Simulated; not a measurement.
Input and command of a calculation (plane waves; scalar-relativistic PAW potentials unless the input names others):

```yaml
crystal:
  lattice:
    - [3.2770014, 0.0, 0.0]
    - [-1.6385007, 2.8379664606, 0.0]
    - [0.0, 0.0, 12.9249104924]
  atoms:
    - { symbol: Mo, position: [0.6666666667, 0.3333333333, 0.2500372131] }
    - { symbol: Mo, position: [0.3333333333, 0.6666666667, 0.7499627869] }
    - { symbol: Se, position: [0.3333333333, 0.6666666667, 0.3815038453] }
    - { symbol: Se, position: [0.6666666667, 0.3333333333, 0.8814286561] }
    - { symbol: Se, position: [0.3333333333, 0.6666666667, 0.1185713439] }
    - { symbol: Se, position: [0.6666666667, 0.3333333333, 0.6184961547] }
basis:
  ecutwfc: 420
kpoints:
  mp_grid: { grid: [12, 12, 2] }
hamiltonian:
  xc: pbe
  dispersion: d3bj
scf:
  occupations: { method: gaussian, width: 0.05 }
  convergence: { dr2_threshold: 0.0001 }
output:
  forces: true
  eigenvalues: true
  stress: true
```

```bash
dft run input.yaml --threads 2 --pin off --max-ram 5120MiB --backend cpu --events-out ev --progress --plain --runs-dir out
```

Abridged log:
```
Warning: scf.convergence.dr2_threshold = 1e-4 eV is looser than this run's default, which is 1e-7 eV or tighter. The error in the forces grows as the threshold's square root, so leave the key out unless less accurate forces are enough
Warning: output.stress: scf.convergence.dr2_threshold = 1e-4 eV is looser than the 6e-10 eV advised for a printed stress (1e-10 eV for each atom of the cell: 6). ...
Pseudopotentials: kind: paw
Pseudopotential: Mo, paw, valence charge 14, recommended cutoff 420 eV (normal)
Pseudopotential: Se, paw, valence charge 16, recommended cutoff 420 eV (normal)
Functional definition: PBE
Crystal: 6 atoms, lattice volume = 120.202 Å³
Basis set: ecut = 420 eV, 2395 PW (Γ), exchange–correlation on 48×48×180 points (8 copies of the dense FFT grid, shifted against one another)
Bands: 56, of which v1, the nominal top of the filled ones, is band 46 counted from 1 (45 counted from 0)
Symmetry: 12 space group operations
Space group: P-3m1 (ITA 164), of the structure as read, at distance tolerance 4.9e-5 Å
k-points: 38 of 288
Initial density: superposition of atomic densities (neutral atoms: chi_scale 0, normalization atom), corrected by the library's trained network
Initial wavefunctions: pseudopotential atomic-orbital guess
Functional: x = pbe(κ = 0.804, μ = 0.21951497), c = pbe(β = 0.06672455)
SCF iter   1: F=—  HF=-31795.139482 eV  |F-HF|=—  |Δ(HF+E_count)|=         —  Δρ=5.15e-3  dr2=1.98e-2  ethr=1.77e-3  ⟨swp⟩=6.4  Hψ=7481  notcnv=0
SCF iter   2: F=—  HF=-31795.147898 eV  |F-HF|=—  |Δ(HF+E_count)|=   8.42e-3  Δρ=2.92e-3  dr2=4.48e-3  ethr=2.16e-5  ⟨swp⟩=2.0  Hψ=3343  notcnv=0  defer=16
SCF iter   3: F=—  HF=-31795.150300 eV  |F-HF|=—  |Δ(HF+E_count)|=   2.40e-3  Δρ=1.66e-3  dr2=1.20e-3  ethr=4.87e-6  ⟨swp⟩=2.4  Hψ=2760  notcnv=0
automatic band count: iteration 3 solves 54 bands in place of 56: the levels show a gap, and the empty bands left out lie too high to hold charge; the band table lists the bands solved (type scf.n_extra_bands for more)
SCF iter   4: F=—  HF=-31795.151734 eV  |F-HF|=—  |Δ(HF+E_count)|=   1.43e-3  Δρ=1.13e-4  dr2=8.84e-6  ethr=1.31e-6  ⟨swp⟩=2.0  Hψ=2716  notcnv=0
SCF iter   5: F=-31795.151747 eV  HF=-31795.151744 eV  |F-HF|=2.40e-6  |Δ(HF+E_count)|=   1.02e-5  Δρ=5.61e-5  dr2=2.78e-6  ethr=9.61e-9  ⟨swp⟩=2.0  Hψ=3722  notcnv=0
SCF iter   6: F=-31795.151747 eV  HF=-31795.151747 eV  |F-HF|=1.02e-7  |Δ(HF+E_count)|=   2.86e-6  Δρ=1.33e-5  dr2=3.17e-7  ethr=3.02e-9  ⟨swp⟩=1.5  Hψ=5902  notcnv=0
SCF 1 converged in 6 iterations: F = -31795.151747 eV  dr2 = 3.17e-7
SCF converged after 6 iterations
Free energy (F): -31795.151747 eV
Harris-Foulkes:  -31795.151747 eV  (|F-HF|=1.02e-7)
Internal energy: -31795.151747 eV  (E = F + TS)
E sigma→0 (E₀):  -31795.151747 eV
Fermi energy:    12.884517 eV
  E_disp       = -2.832047  (pairwise vdW)
--- Forces (eV/Å), atoms counted from 1 ---
  atom   1  Mo     0.00000000     0.00000000    -0.00010168
  atom   2  Mo     0.00000000     0.00000000     0.00010168
  atom   3  Se     0.00000000     0.00000000    -0.37330940
  atom   4  Se     0.00000000     0.00000000    -0.37241657
  atom   5  Se     0.00000000     0.00000000     0.37241657
  atom   6  Se     0.00000000     0.00000000     0.37330940
--- Stress (GPa, compression-positive) ---
       -1.259058       0.000000       0.000000
        0.000000      -1.259058       0.000000
        0.000000       0.000000      -3.898461
  P = ⅓ Tr σ = -2.1389 GPa (-21.389 kbar)
```

Apart from outputs and empty bands, the input differs from a reference run on usual settings in scf.convergence.dr2_threshold: not typed → 0.0001. The reference, at the same geometry (not necessarily relaxed), gave pressure -2.14 GPa, largest force 0.373 eV/Å, gap on the mesh 0.83 eV. This run converged in 6 SCF iterations (reference: 7) with an energy at zero smearing within 0.01 meV/atom of the reference's, pressure -2.14 GPa, largest force 0.373 eV/Å, gap on the mesh 0.83 eV.

The SCF went on to a residual of 3.2e-07 eV, far under the typed threshold, which therefore didn't bind.

The run took 7.3 s on 2 threads of Intel(R) Xeon(R) Processor @ 2.70GHz (shared host), peak memory 0.54 GiB.